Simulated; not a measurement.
Relax this structure to zero stress and force, keeping its symmetry:

```yaml
crystal:
  lattice:
    - [5.17107, 2.98552, 3.99432]
    - [-5.17107, 2.98552, 3.99432]
    - [0.00000, -5.97103, 3.99432]
  atoms:
    - { symbol: Te, position: [0.28459, 0.28459, 0.28459] }
    - { symbol: Te, position: [0.71541, 0.71541, 0.71541] }
    - { symbol: Te, position: [0.88231, 0.61766, 0.24053] }
    - { symbol: Te, position: [0.24053, 0.88231, 0.61766] }
    - { symbol: Te, position: [0.61766, 0.24053, 0.88231] }
    - { symbol: Te, position: [0.11769, 0.38234, 0.75947] }
    - { symbol: Te, position: [0.75947, 0.11769, 0.38234] }
    - { symbol: Te, position: [0.38234, 0.75947, 0.11769] }
    - { symbol: Mo, position: [0.95292, 0.25228, 0.08063] }
    - { symbol: Mo, position: [0.08063, 0.95292, 0.25228] }
    - { symbol: Mo, position: [0.25228, 0.08063, 0.95292] }
    - { symbol: Mo, position: [0.04708, 0.74772, 0.91937] }
    - { symbol: Mo, position: [0.91937, 0.04708, 0.74772] }
    - { symbol: Mo, position: [0.74772, 0.91937, 0.04708] }
```

All numbers below come from DFT PBE, scalar-relativistic, plane waves, PAW.

Cutoff 420 eV; k points 6×6×6 on the computed 14-atom cell (Γ-centred); Gaussian smearing, width 0.10 eV; no spin polarisation.

Problem. What does it relax to?

Solution. The volume goes down by 0.04 Å³/atom to 26.39 Å³/atom, and the energy changes by under 0.1 meV/atom. Final structure:
```
Te Mo
1.0
     5.16954    2.98463    3.99020
    -5.16954    2.98463    3.99020
     0.00000   -5.96927    3.99020
Te Mo
8 6
Direct
  0.28502 0.28502 0.28502
  0.71498 0.71498 0.71498
  0.88259 0.61762 0.24073
  0.24073 0.88259 0.61762
  0.61762 0.24073 0.88259
  0.11741 0.38238 0.75927
  0.75927 0.11741 0.38238
  0.38238 0.75927 0.11741
  0.95315 0.25263 0.08087
  0.08087 0.95315 0.25263
  0.25263 0.08087 0.95315
  0.04685 0.74737 0.91913
  0.91913 0.04685 0.74737
  0.74737 0.91913 0.04685
```

Cost: 1 run of about 16 core-minutes, on Arm Neoverse N1 (shared hosts).